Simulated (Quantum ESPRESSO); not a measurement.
PbI2: dielectric tensor and Born charges under several settings

```
Pb I
1.0
     4.55500    0.00000    0.00000
    -2.27750    3.94475    0.00000
     0.00000    0.00000    6.97700
Pb I
1 2
Direct
  0.00000 0.00000 0.00000
  0.66667 0.33333 0.73500
  0.33333 0.66667 0.26500
```

All runs used Quantum ESPRESSO 7.5; potentials PseudoDojo 0.4.1 SR PBE standard; given cell; no spin polarisation; cutoff 952 eV; occupations smeared at first, fixed for the response.

| level | k mesh (s: shifted) | ε∞ (diagonal) | Born charge of atom 1 (e) | sum of the Born charges (e) |
| --- | --- | --- | --- | --- |
| PBE | 4 × 4 × 2s | ? | ? | ? |
| PBE | 6 × 6 × 4s | 6.73, 6.73, 4.99 | 3.32 | -0.01 |
| PBE | 8 × 8 × 4s | 6.70, 6.70, 4.98 | 3.31 | 0.00 |

What stands in the row left open?

ε∞ 6.86, 6.86, 4.92; Born charge of atom 1 3.33 e; sum of the Born charges -0.03 e.

Caveats: some runs use coarse meshes.

For the row left open. Caveat: the k mesh is coarse (spacing up to 0.45 Å⁻¹), so the values aren't converged; the mesh is thin for the dielectric tensor, Born charges and intensities, which usually come out too large.

Run times: 3 timed runs behind this (inputs of 3 atoms) took 2.6 to 16 min of wall time each, on one thread of Arm Neoverse V2. The hosts were shared with other jobs.
